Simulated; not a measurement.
# CrClO (Pmmn): relaxation of cell and atoms with PBEsol

Aim: the relaxation of cell and atoms of CrClO with PBEsol.

Everything below comes from runs of the program. Logs are shortened: lines on timing, memory, paths and dates and some standing lists are left out, and cuts for length are marked.

### Step 1. Starting point

The structure is orthorhombic, space group Pmmn (No. 59). The conventional cell has a = 3.190 Å, b = 3.867 Å, c = 7.952 Å, α = 90.00°, β = 90.00°, γ = 90.00°. Around Cr (site symmetry mm2) lie 4 O at 1.98 to 2.03 Å. Around Cl (site symmetry mm2) lie 2 Cr at 2.32 Å. O (site symmetry mm2) has 4 Cr at 1.98 to 2.03 Å as nearest neighbours.

The cell is a database's computed one.

### Step 2. Relaxation of cell and atoms, PBEsol, collinear spin, ferromagnetic start

input.yaml

```yaml
crystal:
  lattice:
    - [3.19007562, 0.0, 0.0]
    - [0.0, 3.86656054, 0.0]
    - [0.0, 0.0, 7.95246044]
  atoms:
    - { symbol: Cr, position: [0.5, 0.5, 0.89395968], spin: 3.0 }
    - { symbol: Cr, position: [0.0, 0.0, 0.10604032], spin: 3.0 }
    - { symbol: Cl, position: [0.5, 0.0, 0.31857806] }
    - { symbol: Cl, position: [0.0, 0.5, 0.68142194] }
    - { symbol: O, position: [0.0, 0.5, 0.0521821] }
    - { symbol: O, position: [0.5, 0.0, 0.9478179] }
hamiltonian:
  xc: pbesol
  pseudopotentials: { kind: paw }
magnetization:
  spin_polarized: true
kpoints:
  mp_grid: { grid: [8, 7, 4] }
scf:
  occupations: { method: fermi_dirac, width: 0.05 }
output:
  forces: true
  stress: true
  eigenvalues: true
relax:
  f_tol: 0.01
  max_steps: 40
  cell: { stress_tol: 0.05 }
```

Potentials or basis: built-in PAW.

The run is started by

```bash
> dft run input.yaml --threads 2 --pin off --max-ram 5632MiB --backend cpu --events-out ev --progress --plain --runs-dir out
```

The log of the run:

```text
Warning: RAYON_NUM_THREADS=2 ignored (pool sized by the plan → 2); use --threads N
Engine: dft, x86_64-unknown-linux-gnu
Pseudopotentials: kind: paw
Pseudopotential: Cr, paw, valence charge 14, recommended cutoff 420 eV (normal), Cr.paw
Pseudopotential: Cl, paw, valence charge 7, recommended cutoff 420 eV (normal), Cl.paw
Pseudopotential: O, paw, valence charge 6, recommended cutoff 420 eV (normal), O.paw
Functional definition: PBEsol
  exchange = pbesol_x
  correlation = pbesol_c
Crystal: 6 atoms, lattice volume = 98.091 Å³
Basis set: ecut = 420 eV, 1949 PW (Γ), exchange–correlation on 48×54×108 points (8 copies of the dense FFT grid, shifted against one another)
Bands: 36, of which v1, the nominal top of the filled ones, is band 27 counted from 1 (26 counted from 0)
Symmetry: 8 space group operations
Space group: Pmmn (ITA 59), of the structure as read, at distance tolerance 4.6e-5 Å
Magnetic group: BNS 59.405 (UNI 503), of the structure as read, at distance tolerance 4.6e-5 Å
k-points: 60 of 224
Non-local potential: Cr, projectors of the file, l = 0: 3, l = 1: 2, l = 2: 3, l = 3: 1
Non-local potential: Cl, projectors of the file, l = 0: 2, l = 1: 2, l = 2: 2
Non-local potential: O, projectors of the file, l = 0: 2, l = 1: 2, l = 2: 1
PAW form: soft (Blöchl's): semilocal exchange-correlation on the pseudo side does not see the compensation charge
PAW frozen core: Cr, regenerated for the run's functional, and the local potential with it (the file was generated under x = pbe(κ = 0.804, μ = 0.2195149727645171), c = pbe(β = 0.06672455060314922))
PAW frozen core: Cl, regenerated for the run's functional, and the local potential with it (the file was generated under x = pbe(κ = 0.804, μ = 0.2195149727645171), c = pbe(β = 0.06672455060314922))
PAW frozen core: O, regenerated for the run's functional, and the local potential with it (the file was generated under x = pbe(κ = 0.804, μ = 0.2195149727645171), c = pbe(β = 0.06672455060314922))
PAW one-centre angular grid: Cr, 590 points (default); XC on 64 Gauss nodes
PAW one-centre angular grid: Cl, 110 points (default); XC on 64 Gauss nodes
PAW one-centre angular grid: O, 110 points (default); XC on 64 Gauss nodes
Initial density: superposition of atomic densities (chi_scale 0.1, normalization cell, long waves kept (reshape's long-wave potential 0.72 eV rms))
Starting moments: Σ|m| = 6 μB on 2 of 6 sites
Initial wavefunctions: pseudopotential atomic-orbital guess
Functional: x = pbesol(κ = 0.804, μ = 0.12345679012345678), c = pbesol(β = 0.046)
SCF iter   1: F=—  HF=-9949.352874 eV  |F-HF|=—  |Δ(HF+E_count)|=         —  Δρ=5.96e-2 (↑5.96e-2 ↓3.56e-2)  dr2=2.50e1  dr2_m=6.49e-1  M=5.870 μB ∫|m|=6.166 μB  β_m=0.30  ethr=3.10e-3  ⟨swp⟩=6.6  Hψ=18159  notcnv=0
Mixer restart at iter 1: flushing history
preconditioner: auto → Kerker (q_TF=auto, 2.470 Å⁻¹)  [metal: Δε(μ)=0.021 eV  Ē_g=9.643 eV  σ=0.050 eV  W_gap=0.11  n_scr=22 (ndim 8)  ℏωp=23.1 eV  f_vac=0.118  D(μ)=1.73/eV (n_scr^D=6)]
spin=Collinear: Kerker preconditioning applied to the charge; magnetization (m = ρ↑ − ρ↓) channel mixes plain (no charge-response kernel on spin).
SCF iter   2: F=—  HF=-9947.583693 eV  |F-HF|=—  |Δ(HF+E_count)|=    1.77e0  Δρ=3.35e-2 (↑3.35e-2 ↓2.36e-2)  dr2=9.69e0  dr2_m=3.32e-1  M=5.972 μB ∫|m|=6.185 μB  β_m=0.47  ethr=3.10e-3  ⟨swp⟩=3.4  Hψ=8902  notcnv=0  defer=119
SCF iter   3: F=—  HF=-9946.402959 eV  |F-HF|=—  |Δ(HF+E_count)|=    1.18e0  Δρ=1.21e-2 (↑1.21e-2 ↓1.08e-2)  dr2=2.47e0  dr2_m=4.56e-2  M=6.000 μB ∫|m|=6.192 μB  β_m=0.56  ethr=3.10e-3  ⟨swp⟩=2.5  Hψ=6780  notcnv=0  defer=121
SCF iter   4: F=—  HF=-9946.075462 eV  |F-HF|=—  |Δ(HF+E_count)|=   3.27e-1  Δρ=5.90e-3 (↑5.90e-3 ↓5.57e-3)  dr2=5.82e-1  dr2_m=2.86e-3  M=6.000 μB ∫|m|=6.196 μB  β_m=0.78  ethr=3.10e-3  ⟨swp⟩=2.4  Hψ=6293  notcnv=0  defer=127
SCF iter   5: F=—  HF=-9945.968823 eV  |F-HF|=—  |Δ(HF+E_count)|=   1.07e-1  Δρ=6.89e-3 (↑6.89e-3 ↓5.16e-3)  dr2=2.07e-1  dr2_m=1.58e-3  M=6.000 μB ∫|m|=6.205 μB  β_m=0.70  ethr=1.08e-3  ⟨swp⟩=2.9  Hψ=7136  notcnv=0  defer=128
[... 111 lines left out ...]
SCF iter   4: F=—  HF=-9945.978541 eV  |F-HF|=—  |Δ(HF+E_count)|=   1.43e-6  Δρ=4.12e-7 (↑4.12e-7 ↓3.88e-7)  dr2=3.93e-10  dr2_m=1.85e-11  M=6.000 μB ∫|m|=6.161 μB  β_m=0.66  ethr=1.98e-11  ⟨swp⟩=2.0  Hψ=6577  notcnv=0
SCF iter   5: F=—  HF=-9945.978540 eV  |F-HF|=—  |Δ(HF+E_count)|=   1.17e-6  Δρ=1.79e-7 (↑1.79e-7 ↓1.61e-7)  dr2=1.36e-10  dr2_m=4.32e-12  M=6.000 μB ∫|m|=6.161 μB  β_m=0.76  ethr=1.00e-12  ⟨swp⟩=3.0  Hψ=7716  notcnv=0
SCF iter   6: F=—  HF=-9945.978540 eV  |F-HF|=—  |Δ(HF+E_count)|=  7.79e-10  Δρ=7.28e-8 (↑7.28e-8 ↓5.04e-8)  dr2=2.65e-11  dr2_m=9.15e-13  M=6.000 μB ∫|m|=6.161 μB  β_m=0.88  ethr=1.00e-12  ⟨swp⟩=2.0  Hψ=5817  notcnv=0
SCF iter   7: F=-9945.978540 eV  HF=-9945.978540 eV  |F-HF|=1.82e-12  |Δ(HF+E_count)|=  3.46e-11  Δρ=6.08e-8 (↑6.03e-8 ↓6.08e-8)  dr2=1.42e-11  dr2_m=1.22e-13  M=6.000 μB ∫|m|=6.161 μB  ethr=1.00e-12  ⟨swp⟩=3.2  Hψ=14067  notcnv=0
SCF 8 converged in 7 iterations: F = -9945.978540 eV  dr2 = 1.42e-11
relax step   8: F+E_penalty+E_count = -9945.97854018 eV  Δ(F+E_penalty+E_count) = -1.159e-3 eV  max|allowed force component| = 2.247e-4 eV/Å  Δτ_max = 0.0000 Å  P = +0.019 GPa  Ω = 98.287 Å³  stress off target by 4.00e-2 GPa  SCF on the basis re-selected at this cell (its energy is not comparable with the rows above)  (7 SCF iters)
basis re-selected at this cell: Δ(F+E_penalty+E_count) = -1.159e-3 eV, ΔP = +0.018 GPa vs the last step (what re-selecting the basis moved, of the pressure what is left beyond the Pulay correction that the steps carried, after the strain that the cell walked since its last selection, with what the two solves' SCF thresholds leave and, on support functions, any second-order correction that the steps lacked; it is no measure of the basis error at this ecutwfc). The dense FFT grid was sized anew with the basis: this SCF ran on 24×27×60 points, the steps before it on 24×27×54, so part of this shift can come from that change (see relax.cell in the input reference). This SCF's stress stands 4.00e-2 GPa from its target on what of the cell is left free (relax.cell.stress_tol is 5.00e-2 GPa) and its largest allowed force component is 2.25e-4 eV/Å (relax.f_tol is 1.00e-2 eV/Å): within both
SCF converged after 7 iterations
Magnetization: 6.0000 μB (30.0000 up, 24.0000 down)
Absolute magnetization: 6.1621 μB (∫|ρ↑−ρ↓|, with the PAW one-centre terms)
Spin contamination: 0.0476 ħ² per cell (⟨S²⟩ above its minimum at these occupations)
Per-site moments (μB) at R_I (Å): [(2.3750924121289887, 0.8104910910482946), (2.375092412128989, 0.8104910910482946), (0.017906563738320124, 0.9511001891101727), (0.017906563738320423, 0.9511001891101732), (0.009432473619894485, 0.8104910910482946), (0.009432473619894324, 0.8104910910482946)]
Free energy (F): -9945.978540 eV
Harris-Foulkes:  -9945.978540 eV  (|F-HF|=1.82e-12)
Internal energy: -9945.978494 eV  (E = F + TS)
E sigma→0 (E₀):  -9945.978517 eV
Entropy (-TS):   -0.000046 eV (-0.008 meV/atom)
Fermi energy:    7.290500 eV
--- Per-component energies (eV) ---
  E_band       = -688.357574
  E_kinetic    = 1352.180356
  E_local      = -8723.310971  (includes V_loc(G=0)·N_el)
  E_nonlocal   = 320.224624
  E_hartree    = 3843.700804
  E_xc         = -631.623216
  E_vxc        = -780.552348  (∫ρ·V_xc dr)
  E_paw        = -3924.824032  (= ΣΔE_a)
  E_vpaw       = -544.306612  (= ΣTr[D̂ρ^β])
  E_aug_tail   = 0.005909  (compensation charges beyond the density's cutoff)
  E_ewald      = -2182.879407
  E_core_change = 0.547439  (= ΣΔE_core)
  E_smearing   = -0.000046  (= −TS)
  E_closure    = -0.000000  (closes the sum)
  Σ components = -9945.978540   (vs F -9945.978540, Δ=0.00e0)
--- Forces (eV/Å), atoms counted from 1 ---
  atom   1  Cr     0.00000000     0.00000000     0.00014535
  atom   2  Cr     0.00000000    -0.00000000    -0.00014535
  atom   3  Cl     0.00000000    -0.00000000     0.00014054
  atom   4  Cl     0.00000000     0.00000000    -0.00014054
  atom   5  O      0.00000000    -0.00000000    -0.00022469
  atom   6  O      0.00000000     0.00000000     0.00022469
  max |Σ_I F_I| component: 2.71e-20 eV/Å
--- Stress (GPa, compression-positive) ---
        0.003093      -0.000000      -0.000000
       -0.000000       0.013180       0.000000
       -0.000000       0.000000       0.040003
  P = ⅓ Tr σ = 0.0188 GPa (0.188 kbar)
--- Band table (eV; the first three rows and the last of 120) ---
  k-point 0 ↑: bands = ["-66.1464", "-66.1276", "-37.6458", "-37.6358", "-37.6196", "-37.5745", "-37.5732", "-37.5695", "-13.2632", "-11.9170", "-8.9425", "-8.9279", "-0.2453", "0.1407", "0.7911", "0.8052", "2.1884", "2.6138", "3.4228", "3.4632", "3.5291", "3.7919", "3.7975", "4.5315", "4.9376", "5.4193", "5.7678", "5.8154", "6.5436", "6.9472", "7.8193", "8.3048", "8.6233", "8.6511", "11.3976", "13.1565"]
  k-point 1 ↑: bands = ["-66.1464", "-66.1276", "-37.6458", "-37.6358", "-37.6196", "-37.5745", "-37.5732", "-37.5695", "-13.2630", "-11.9170", "-9.0131", "-8.8558", "-0.2452", "0.0636", "0.7914", "0.8786", "2.1840", "2.7675", "3.3641", "3.5229", "3.5332", "3.5987", "3.8227", "4.5067", "4.9376", "5.4285", "5.7715", "5.8153", "6.5049", "6.9823", "7.7776", "8.3411", "8.5901", "8.6902", "11.7091", "13.0345"]
  k-point 2 ↑: bands = ["-66.1464", "-66.1276", "-37.6458", "-37.6358", "-37.6196", "-37.5745", "-37.5732", "-37.5695", "-13.2628", "-11.9170", "-9.0447", "-8.8226", "-0.2453", "-0.0003", "0.7917", "0.9373", "2.1796", "3.1617", "3.1685", "3.3345", "3.5276", "3.5631", "3.8498", "4.4801", "4.9376", "5.4367", "5.7752", "5.8153", "6.4711", "7.0126", "7.7438", "8.3700", "8.5737", "8.7127", "12.3970", "12.4888"]
  k-point 59 ↓: bands = ["-63.1885", "-63.1885", "-34.8492", "-34.8492", "-34.6990", "-34.6990", "-34.6799", "-34.6799", "-12.0129", "-12.0129", "-8.2606", "-8.2606", "-0.3982", "-0.3982", "1.5318", "1.5318", "1.8302", "1.8302", "2.3946", "2.3946", "2.9355", "2.9355", "3.8605", "3.8605", "8.5259", "8.5259", "8.9717", "8.9717", "9.2935", "9.2935", "10.0420", "10.0420", "10.7228", "10.7228", "14.0039", "14.0039"]
--- Relaxed structure (6 steps of the walk, 6 accepted, 2 SCFs on fresh bases) ---
  F+E_penalty+E_count = -9945.97854018 eV   max|allowed force component| = 2.247e-4 eV/Å   (the final SCF, on the basis selected at the relaxed cell)
  cell:  # Å, volume = 98.2873 Å³
    - [3.1607676830150457, 1.3321707462250705e-34, -1.931530696136739e-18]
    - [2.422018051545981e-34, 3.833213761766355, -1.6146913923957616e-33]
    - [-4.8150649951279466e-18, -3.3209797927632626e-33, 8.112261969318878]
  atoms:
    - { symbol: Cr, position: [0.5, 0.49999999999999994, 0.8963402997526309] }
    - { symbol: Cr, position: [3.294358104307667e-19, -4.980990015449844e-35, 0.10365970024736916] }
    - { symbol: Cl, position: [0.5, -1.743346505407445e-34, 0.3106151555893623] }
    - { symbol: Cl, position: [-1.1019256078179467e-18, 0.49999999999999994, 0.6893848444106375] }
    - { symbol: O, position: [2.56274419500392e-19, 0.49999999999999994, 0.05033017034985393] }
    - { symbol: O, position: [0.5, -9.96198003089967e-35, 0.949669829650146] }
```

Run time: 1.7 min. Hardware: 2 threads of AMD EPYC 7R43 (Zen 3), shared host; peak memory 0.64 GiB.

Results:

```yaml
Free_energy: -9945.9785 eV
Relaxed_volume: 16.38 Å³/atom
Relaxed_cell: a = 3.161 Å, b = 3.833 Å, c = 8.112 Å, α = 90.00°, β = 90.00°, γ = 90.00°
Space_group_after_relaxing_to_0.05_Å: Pmmn (No. 59)
Energy_gained_by_relaxing: 3.6 meV/atom
Ionic_steps: 8
Pressure_after_relaxing: 0.0 GPa
Band_gap_on_the_k_mesh: 0.62 eV, indirect (least direct gap 0.73 eV)
Net_moment: 6.00 μB per cell
Absolute_moment: 6.16 μB per cell
Site_moments: Cr +2.38; Cl +0.02; O +0.01 μB
```

The path:
| step | energy change (eV) | largest force (eV/Å) | volume (Å³) |
| --- | --- | --- | --- |
| 1 | 0.0000 | 0.2473 | 98.09 |
| 2 | -0.0191 | 0.0677 | 97.59 |
| 3 | -0.0222 | 0.0132 | 97.55 |
| 4 | -0.0219 | 0.0032 | 97.71 |
| 5 | -0.0217 | 0.0032 | 97.71 |
| 6 | -0.0211 | 0.0034 | 98.10 |
| 7 | -0.0207 | 0.0002 | 98.29 |
| 8 | -0.0219 | 0.0002 | 98.29 |

Final structure:
```
Cr Cl O
1.0
     3.16077    0.00000    0.00000
     0.00000    3.83321    0.00000
     0.00000    0.00000    8.11226
Cr Cl O
2 2 2
Direct
  0.50000 0.50000 0.89634
  0.00000 0.00000 0.10366
  0.50000 0.00000 0.31062
  0.00000 0.50000 0.68938
  0.00000 0.50000 0.05033
  0.50000 0.00000 0.94967
```

Levels at points of the mesh, in eV from the valence-band top:
Spin up:
| k point | band 27 | band 28 | band 29 | band 30 | band 31 | band 32 | band 33 | band 34 |
| --- | --- | --- | --- | --- | --- | --- | --- | --- |
| (0.00, 0.00, 0.00) | -1.24 | -1.20 | -0.47 | -0.07 | 0.81 | 1.29 | 1.61 | 1.64 |
| (0.00, 0.00, -0.50) | -1.24 | -1.20 | -0.54 | 0.00 | 0.73 | 1.36 | 1.56 | 1.70 |
| (-0.50, 0.00, 0.00) | -1.00 | -1.00 | -0.85 | -0.85 | 0.83 | 0.83 | 1.49 | 1.49 |
| (-0.50, 0.00, -0.50) | -1.01 | -1.01 | -0.84 | -0.84 | 0.78 | 0.78 | 1.60 | 1.60 |
Spin down:
| k point | band 20 | band 21 | band 22 | band 23 | band 24 | band 25 | band 26 | band 27 | band 28 | band 29 |
| --- | --- | --- | --- | --- | --- | --- | --- | --- | --- | --- |
| (0.00, 0.00, 0.00) | -3.24 | -3.04 | -3.00 | -2.99 | -2.42 | 0.94 | 1.09 | 1.27 | 2.06 | 2.22 |
| (0.00, 0.00, -0.50) | -3.43 | -3.14 | -3.07 | -2.93 | -2.48 | 0.94 | 1.11 | 1.27 | 2.06 | 2.17 |
| (-0.50, 0.00, 0.00) | -4.18 | -3.82 | -3.82 | -2.62 | -2.62 | 1.45 | 1.45 | 1.91 | 1.91 | 1.98 |
| (-0.50, 0.00, -0.50) | -4.15 | -3.87 | -3.87 | -2.62 | -2.62 | 1.46 | 1.46 | 1.92 | 1.92 | 1.96 |

Caveat: odd divisions of the mesh miss points on the zone boundary, where band edges often lie, so the gap on the mesh can be too wide; the plane-wave basis is chosen anew once the cell has moved, so the energies of steps on either side of that aren't comparable; the pressure holds a Pulay correction of +0.3 GPa for the finite cutoff; this functional lacks dispersion, which binds the layers, so the pressure and a relaxed spacing across them are unreliable; only a ferromagnetic start was run, and an antiferromagnetic order may lie lower in energy; the PAW data sets come from PBE, with cores solved anew for the run's functional, which leaves a small shift of forces and pressure.
